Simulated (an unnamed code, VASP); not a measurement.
# Be2V: VASP beside the unnamed code, part 2 of 2

Wanted: the spread between two codes on one cell, functional and k mesh. The cell is taken from a series of runs on this material, whose earlier steps may have relaxed, scaled, displaced or heated it; both programs get it as it stands.

VASP 6.6.1 and the unnamed code.

So far: Starting point; the unnamed code: relaxation of cell and atoms, r2SCAN with rVV10.

**3. VASP: relaxation of cell and atoms, r2SCAN with rVV10**

Level of this step: r2SCAN with rVV10, no spin polarisation; plane waves and PAW (Be, V_sv) (VASP).

The same cell, functional, mesh and smearing now go to VASP, with its own data sets.

Lines of VASP's logs that name or quote its potential files are left out.

The input, INCAR:

```
SYSTEM = Be2V
PREC = Accurate
ENCUT = 660
EDIFF = 1E-07
NELM = 120
ISMEAR = 0
SIGMA = 0.1
LREAL = .FALSE.
ALGO = Normal
METAGGA = R2SCAN
LUSE_VDW = .TRUE.
IVDW_NL = 2
BPARAM = 11.95
CPARAM = 0.0093
LASPH = .TRUE.
NBANDS = 46
LORBIT = 11
LWAVE = .FALSE.
LCHARG = .FALSE.
ISIF = 3
IBRION = 2
NSW = 80
EDIFFG = -0.005
GGA_COMPAT = .FALSE.
NELMIN = 4
LMIXTAU = .TRUE.
KPAR = 2
```

The input, POSCAR:

```
Be2V
1.0
    4.3615330000      0.0000000000      0.0000000000
   -2.1807660000      3.7771980000      0.0000000000
    0.0000000000      0.0000000000      7.0332090000
Be V
8 4
Direct
    0.9999998472      0.9999999236      0.0000000000
    0.9999998472      0.9999999236      0.5000000000
    0.8286048025      0.6572098342      0.2500000000
    0.1713948919      0.8286048789      0.7500000000
    0.6572097578      0.8286048789      0.7500000000
    0.3427899366      0.1713949683      0.2500000000
    0.8286048025      0.1713949683      0.2500000000
    0.1713948919      0.3427900130      0.7500000000
    0.3333331805      0.6666665903      0.0671112575
    0.6666665139      0.3333332569      0.5671112575
    0.6666665139      0.3333332569      0.9328887425
    0.3333331805      0.6666665903      0.4328887425
```

The input, KPOINTS:

```
Automatic mesh
0
Gamma
9 9 4
0 0 0
```

Potentials, in the order of the species: Be and V_sv (PBE family, release 64).

The run is started by

```
mpirun -np 2 vasp_std
```

Numbers of over 12 decimals in the logs are rounded to 6 here.

The program printed:

```text
[banner, memory and clock lines left out]
running    2 mpi-ranks, on    1 nodes
 distrk:  each k-point on    1 cores,    2 groups
 distr:  one band on    1 cores,    1 groups

 POSCAR found type information on POSCAR BeV
 POSCAR found :  2 types and      12 ions
|                                                                             |
|               ----> ADVICE to this user running VASP <----                  |
|                                                                             |
|     You have switched on vdW-DFT.                                           |
|     This routine was written and supplied by Jiri Klimes. We recommend      |
|     that you carefully read and cite the following publications:            |
|       J. Klimes, D.R. Bowler, A. Michelides                                 |
|          J. Phys.: Cond Matt. 22 022201 (2010)                              |
|       J. Klimes, D.R. Bowler, A. Michelides                                 |
|          Phys. Rev. B. 83, 195131 (2011)                                    |
|     and references therein.                                                 |
|                                                                             |

|                                                                             |
|               ----> ADVICE to this user running VASP <----                  |
|                                                                             |
|     You enforced a specific xc type in the INCAR file but a different       |
|     [... a line on the potential file left out ...]
|     I HOPE YOU KNOW WHAT YOU ARE DOING!                                     |
|                                                                             |

 LDA part: xc-table for (None), standard interpolation
 POSCAR, INCAR and KPOINTS ok, starting setup
 FFT: planning ... GRIDC
 FFT: planning ... GRID_SOFT
 FFT: planning ... GRID
 WAVECAR not read
 entering main loop
       N       E                     dE             d eps       ncg     rms          rms(c)
Total rVV10 correction in eV:      1.2886309    69.0462759
Total rVV10 correction in eV:      1.2886309    69.0462759
DAV:   1     0.954734502895E+03    0.95473E+03   -0.43544E+04  3424   0.188E+03
DAV:   2    -0.586789198475E+02   -0.10134E+04   -0.99076E+03  3312   0.568E+02
DAV:   3    -0.122578098763E+03   -0.63899E+02   -0.60987E+02  4434   0.148E+02
DAV:   4    -0.124576042735E+03   -0.19979E+01   -0.19795E+01  4168   0.233E+01
DAV:   5    -0.124602375921E+03   -0.26333E-01   -0.26311E-01  4032   0.321E+00    0.484E+01
Total rVV10 correction in eV:      1.1826341    69.0462756
Total rVV10 correction in eV:      1.1826341    69.0462756
DAV:   6    -0.103643686402E+03    0.20959E+02   -0.24902E+02  4220   0.904E+01    0.246E+01
Total rVV10 correction in eV:      1.2273794    69.0462755
Total rVV10 correction in eV:      1.2273794    69.0462755
DAV:   7    -0.951475426938E+02    0.84961E+01   -0.76023E+01  3800   0.496E+01    0.944E+00
Total rVV10 correction in eV:      1.2086071    69.0462756
Total rVV10 correction in eV:      1.2086071    69.0462756
DAV:   8    -0.923257686247E+02    0.28218E+01   -0.52834E+00  3764   0.127E+01    0.175E+00
Total rVV10 correction in eV:      1.2043684    69.0462756
Total rVV10 correction in eV:      1.2043684    69.0462756
DAV:   9    -0.935984774380E+02   -0.12727E+01   -0.16551E+00  3578   0.774E+00    0.157E+00
Total rVV10 correction in eV:      1.2032517    69.0462756
Total rVV10 correction in eV:      1.2032517    69.0462756
DAV:  10    -0.929981910093E+02    0.60029E+00   -0.39540E-01  3354   0.517E+00    0.637E-01
Total rVV10 correction in eV:      1.2031123    69.0462756
Total rVV10 correction in eV:      1.2031123    69.0462756
DAV:  11    -0.929601730972E+02    0.38018E-01   -0.49809E-02  3530   0.165E+00    0.405E-01
Total rVV10 correction in eV:      1.2028120    69.0462756
Total rVV10 correction in eV:      1.2028120    69.0462756
DAV:  12    -0.929830446617E+02   -0.22872E-01   -0.95920E-02  3348   0.218E+00    0.122E-01
Total rVV10 correction in eV:      1.2027884    69.0462756
Total rVV10 correction in eV:      1.2027884    69.0462756
DAV:  13    -0.929803967769E+02    0.26479E-02   -0.29347E-03  4554   0.368E-01    0.109E-01
Total rVV10 correction in eV:      1.2026688    69.0462756
Total rVV10 correction in eV:      1.2026688    69.0462756
DAV:  14    -0.929813263695E+02   -0.92959E-03   -0.61186E-04  3434   0.172E-01    0.888E-02
Total rVV10 correction in eV:      1.2024606    69.0462756
Total rVV10 correction in eV:      1.2024606    69.0462756
DAV:  15    -0.929791344348E+02    0.21919E-02   -0.13597E-03  3810   0.181E-01    0.838E-02
[...]
Total rVV10 correction in eV:      1.2025966    69.0462756
DAV:  23    -0.929791040164E+02    0.15103E-07   -0.20810E-08  1698   0.109E-03
Total rVV10 correction in eV:      1.2025977    69.0462756
Total rVV10 correction in eV:      1.2025977    69.0462756
Total rVV10 correction in eV:      1.2025968    69.0462756
Total rVV10 correction in eV:      1.2025968    69.0462756
   1 F= -.92979104E+02 E0= -.92965039E+02  d E =-.929791E+02
[...]
2 F= -.92980144E+02 E0= -.92966061E+02  d E =-.104038E-02
[...]
3 F= -.92980433E+02 E0= -.92966356E+02  d E =-.132922E-02
[...]
4 F= -.92980433E+02 E0= -.92966355E+02  d E =-.132853E-02
 curvature:  -0.32 expect dE=-0.638E-05 dE for cont linesearch -0.979E-08
 ZBRENT: accuracy reached
 trial: gam= 0.00779 g(F)=  0.106E-04 g(S)=  0.918E-05 ort =-0.110E-04 (trialstep = 0.940E+00)
 search vector abs. value=  0.199E-04
 bond charge predicted
       N       E                     dE             d eps       ncg     rms          rms(c)
Total rVV10 correction in eV:      1.2006411    69.0462756
Total rVV10 correction in eV:      1.2006411    69.0462756
DAV:   1    -0.929804636405E+02   -0.30995E-04   -0.10150E-03  3364   0.315E-01    0.335E-02
Total rVV10 correction in eV:      1.2006521    69.0462755
Total rVV10 correction in eV:      1.2006521    69.0462755
DAV:   2    -0.929804471745E+02    0.16466E-04   -0.57581E-05  3472   0.618E-02    0.134E-02
Total rVV10 correction in eV:      1.2006503    69.0462755
Total rVV10 correction in eV:      1.2006503    69.0462755
DAV:   3    -0.929804461445E+02    0.10300E-05   -0.91979E-06  4176   0.211E-02    0.346E-03
Total rVV10 correction in eV:      1.2006534    69.0462755
Total rVV10 correction in eV:      1.2006534    69.0462755
DAV:   4    -0.929804457195E+02    0.42500E-06   -0.17831E-06  3482   0.927E-03    0.150E-03
Total rVV10 correction in eV:      1.2006511    69.0462755
Total rVV10 correction in eV:      1.2006511    69.0462755
DAV:   5    -0.929804454783E+02    0.24118E-06   -0.17273E-07  2258   0.283E-03    0.505E-04
Total rVV10 correction in eV:      1.2006509    69.0462755
Total rVV10 correction in eV:      1.2006509    69.0462755
DAV:   6    -0.929804454448E+02    0.33489E-07   -0.53680E-08  1674   0.163E-03
Total rVV10 correction in eV:      1.2006508    69.0462755
Total rVV10 correction in eV:      1.2006508    69.0462755
Total rVV10 correction in eV:      1.2006508    69.0462755
Total rVV10 correction in eV:      1.2006508    69.0462755
   5 F= -.92980445E+02 E0= -.92966355E+02  d E =-.128965E-04
 trial-energy change:   -0.000013  1 .order   -0.000012   -0.000019   -0.000005
 step:   1.1444(harm=  1.2736)  dis= 0.00033  next Energy=   -92.980446 (dE=-0.134E-04)
 reached required accuracy - stopping structural energy minimisation
```

Parts of OUTCAR (step 3):

```text
ion  position               nearest neighbor table
   1  1.000  1.000  0.000-   3 2.18   8 2.18   7 2.18   4 2.18   6 2.18   5 2.18   9 2.56  11 2.56
                            11 2.56   9 2.56  11 2.56   9 2.56
   2  1.000  1.000  0.500-   3 2.18   8 2.18   7 2.18   4 2.18   6 2.18   5 2.18  12 2.56  10 2.56
                            12 2.56  10 2.56  10 2.56  12 2.56
   3  0.829  0.657  0.250-   7 2.12   6 2.12   1 2.18   2 2.18   7 2.24   6 2.24   9 2.53  12 2.53
                            12 2.53   9 2.53  11 2.54  10 2.54
   4  0.171  0.829  0.750-   8 2.12   5 2.12   1 2.18   2 2.18   8 2.24   5 2.24  11 2.53  10 2.53
                            10 2.53  11 2.53  12 2.54   9 2.54
   5  0.657  0.829  0.750-   8 2.12   4 2.12   1 2.18   2 2.18   8 2.24   4 2.24  10 2.53  11 2.53
                            10 2.53  11 2.53   9 2.54  12 2.54
   6  0.343  0.171  0.250-   3 2.12   7 2.12   1 2.18   2 2.18   3 2.24   7 2.24   9 2.53  12 2.53
                             9 2.53  12 2.53  11 2.54  10 2.54
   7  0.829  0.171  0.250-   3 2.12   6 2.12   1 2.18   2 2.18   3 2.24   6 2.24   9 2.53  12 2.53
                            12 2.53   9 2.53  11 2.54  10 2.54
   8  0.171  0.343  0.750-   4 2.12   5 2.12   1 2.18   2 2.18   4 2.24   5 2.24  10 2.53  11 2.53
                            11 2.53  10 2.53   9 2.54  12 2.54
   9  0.333  0.667  0.067-   6 2.53   6 2.53   7 2.53   7 2.53   3 2.53   3 2.53   8 2.54   4 2.54
                             5 2.54   1 2.56   1 2.56   1 2.56  12 2.57  11 2.69  11 2.69  11 2.69
  10  0.667  0.333  0.567-   5 2.53   5 2.53   4 2.53   4 2.53   8 2.53   8 2.53   3 2.54   7 2.54
                             6 2.54   2 2.56   2 2.56   2 2.56  11 2.57  12 2.69  12 2.69  12 2.69
  11  0.667  0.333  0.933-   5 2.53   5 2.53   4 2.53   4 2.53   8 2.53   8 2.53   3 2.54   7 2.54
                             6 2.54   1 2.56   1 2.56   1 2.56  10 2.57   9 2.69   9 2.69   9 2.69
  12  0.333  0.667  0.433-   6 2.53   6 2.53   7 2.53   7 2.53   3 2.53   3 2.53   8 2.54   4 2.54
                             5 2.54   2 2.56   2 2.56   2 2.56   9 2.57  10 2.69  10 2.69  10 2.69

  LATTYP: Found a hexagonal cell.
 ALAT       =     4.3615330000
 C/A-ratio  =     1.6125543473

 Subroutine GETGRP returns: Found 24 space group operations
 (whereof 12 operations were pure point group operations)

The static configuration has the point symmetry D_3d.
 The point group associated with its full space group is D_6h.

 Found     36 irreducible k-points:

   k-points           NKPTS =     36   k-points in BZ     NKDIM =     36   number of bands    NBANDS=     46

   dimension x,y,z NGX =    40 NGY =   40 NGZ =   60
   dimension x,y,z NGXF=    80 NGYF=   80 NGZF=  120

   ENCUT  =  660.0 eV  48.51 Ry    6.96 a.u.   9.14  9.14 14.73*2*pi/ulx,y,z

   NELECT =      68.0000    total number of electrons

 k-points in reciprocal lattice and weights: Automatic mesh
   0.00000000  0.00000000  0.00000000       0.003
   0.11111111  0.00000000  0.00000000       0.019
   0.22222222  0.00000000  0.00000000       0.019
   0.33333333  0.00000000  0.00000000       0.019
   0.44444444  0.00000000  0.00000000       0.019
   0.11111111  0.11111111  0.00000000       0.019
   0.22222222  0.11111111  0.00000000       0.037
   0.33333333  0.11111111  0.00000000       0.037
   0.44444444  0.11111111  0.00000000       0.019
[...]
0.33333333  0.22222222  0.50000000       0.037
   0.33333333  0.33333333  0.50000000       0.006

 average (electrostatic) potential at core
       1 -31.1668       2 -31.1668       3 -31.1328       4 -31.1328       5 -31.1328
       6 -31.1328       7 -31.1328       8 -31.1328       9 -77.2012      10 -77.2012
      11 -77.2012      12 -77.2012

 E-fermi :   7.4459

 k-point     1 :       0.0000    0.0000    0.0000
  band No.  band energies     occupation
    ...
     30       6.1906      2.00000
     31       6.6230      2.00000
     32       6.6230      2.00000
     33       7.0861      2.00000
     34       7.0861      2.00000
     35       7.6261      0.01080
     36       7.6276      0.01019
     37       9.7081      0.00000
     38       9.7081      0.00000
     39       9.9353      0.00000
    ...

 k-point     2 :       0.1111    0.0000    0.0000
  band No.  band energies     occupation
    ...
     30       6.3164      2.00000
     31       6.6457      2.00000
     32       6.7946      2.00000
     33       7.0593      2.00000
     34       7.1211      2.00000
     35       7.7206      0.00010
     36       7.7675      0.00001
     37       9.3741      0.00000
     38       9.5860      0.00000
     39      10.0560      0.00000
    ...

 k-point     3 :       0.2222    0.0000    0.0000
  band No.  band energies     occupation
    ...
     30       6.6226      2.00000
     31       6.7121      2.00000
     32       6.9464      2.00000
     33       7.1409      1.99998
     34       7.2196      1.99863
     35       7.9561      0.00000
     36       8.0861      0.00000
     37       8.8199      0.00000
     38       9.2612      0.00000
     39       9.9909      0.00000
    ...

  Total       -0.0009279     -0.0009279      0.0162375     -0.0000000     -0.0000000      0.0000000
  in kB       -0.0128926     -0.0128926      0.2256006     -0.0000000     -0.0000000      0.0000000
  external PRESSURE =       0.0666051 kB  Pullay stress =       0.0000000 kB

  energy-cutoff  :      660.00
  volume of cell :      115.32
      direct lattice vectors                 reciprocal lattice vectors
     4.353699864 -0.000000001 -0.000000000     0.229689696  0.132611391 -0.000000000
    -2.176849434  3.770414308  0.000000000     0.000000000  0.265222842 -0.000000000
     0.000000000  0.000000000  7.024939704     0.000000000  0.000000000  0.142349976

 POSITION                                       TOTAL-FORCE (eV/Angst)
 -----------------------------------------------------------------------------------
      2.17685      3.77041     -0.00000         0.000000     -0.000000     -0.000000
      2.17685      3.77041      3.51247         0.000000     -0.000000     -0.000000
      2.17685      2.47846      1.75623         0.000000      0.001189     -0.000000
     -1.05798      3.12443      5.26870        -0.001029      0.000594     -0.000000
      1.05798      3.12443      5.26870         0.001029      0.000594     -0.000000
      1.11887      0.64598      1.75623        -0.001029     -0.000594     -0.000000
      3.23483      0.64598      1.75623         0.001029     -0.000594     -0.000000
     -0.00000      1.29196      5.26870        -0.000000     -0.001189     -0.000000
     -0.00000      2.51361      0.47159         0.000000     -0.000000     -0.001132
      2.17685      1.25680      3.98406         0.000000     -0.000000     -0.001132
      2.17685      1.25680      6.55335         0.000000     -0.000000      0.001132
     -0.00000      2.51361      3.04088         0.000000     -0.000000      0.001132
 -----------------------------------------------------------------------------------
    total drift:                                0.003460      0.001998     -0.000022

  FREE ENERGIE OF THE ION-ELECTRON SYSTEM (eV)
  ---------------------------------------------------
  free  energy   TOTEN  =       -92.9804454448 eV

  energy  without entropy=      -92.9522641298  energy(sigma->0) =      -92.96635479

 reached required accuracy - stopping structural energy minimisation

 total charge
# of ion       s       p       d       tot
------------------------------------------
    1        0.449   0.764   0.000   1.213
    2        0.449   0.764   0.000   1.213
    3        0.460   0.775   0.000   1.234
    4        0.460   0.775   0.000   1.234
    5        0.460   0.775   0.000   1.234
    6        0.460   0.775   0.000   1.234
    7        0.460   0.775   0.000   1.234
    8        0.460   0.775   0.000   1.234
    9        2.286   6.264   2.994  11.544
   10        2.286   6.264   2.994  11.544
   11        2.286   6.264   2.994  11.544
   12        2.286   6.264   2.994  11.544
--------------------------------------------------
tot         12.802  31.230  11.976  56.008

[... 3 further parts left out ...]
```

CONTCAR:

```
Be2V
   1.00000000000000
     4.3536998641596387   -0.0000000010367348   -0.0000000000000000
    -2.1768494338756379    3.7704143079227301    0.0000000000000000
     0.0000000000000000    0.0000000000000000    7.0249397036124472
  Be              V
     8     4
Direct
     0.9999998472000016    0.9999999236000008    0.0000000000000000
     0.9999998472000016    0.9999999236000008    0.5000000000000000
     0.8286714495291425    0.6573431282582975    0.2500000000000000
     0.1713282448708630    0.8286715259291567    0.7500000000000000
     0.6573430518582739    0.8286715259291417    0.7500000000000000
     0.3426566425417222    0.1713283212708599    0.2500000000000000
     0.8286714495291402    0.1713283212708449    0.2500000000000000
     0.1713282448708607    0.3426567189417040    0.7500000000000000
     0.3333331804999986    0.6666665902999966    0.0671309734548150
     0.6666665138999974    0.3333332568999978    0.5671309734548149
     0.6666665138999974    0.3333332568999978    0.9328690265451851
     0.3333331804999986    0.6666665902999966    0.4328690265451850
```

This run has no spin polarisation, so a moment on V, if there is one, isn't seen. The run keeps the 24 symmetry operations of its start, so it cannot find a distortion of lower symmetry.

**4. Comparison**

Known differences besides the potentials themselves: VASP keeps PBE cores, the unnamed code makes them for the functional; the cutoff is 500 eV in the unnamed code and 660 eV in VASP; the unnamed code adds a Pulay correction to the stress that steers its cell, VASP none. Total energies have different zeros and are not compared.

Both answers:

```tsv
quantity	unnamed code	VASP	difference
volume (Å³)	115.07	115.32	-0.21 %
edge a after relaxation, in the typed setting (Å)	4.351	4.354	-0.07 %
edge c after relaxation, in the typed setting (Å)	7.020	7.025	-0.07 %
```

**5. Outcome**

| Item | Value |
| --- | --- |
| difference in volume (relaxation of cell and atoms, r2SCAN with rVV10) | -0.21 % |

In words: The difference in volume is -0.21 % (relaxation of cell and atoms, r2SCAN with rVV10), within the 1.2 % picked in this series as the mark of a large difference, as far as the stopping tolerances let one tell. How closely two codes agree says nothing of how well the functional describes the real material.

[Lines on the potential files, build, host, timing and source positions are cut from VASP's logs without a mark.]

[Logs are printed without paths, hosts, clocks, repeated set-up lines and the standing remarks that a program may print on its own settings, such as how far it seeks lower states.]

[Hosts, paths, dates, database ids (printed as entryN), source tags and the programs' standing remarks are cut or masked in the printed files.]

[VASP runs that did not converge can be left out without a line of their own.]
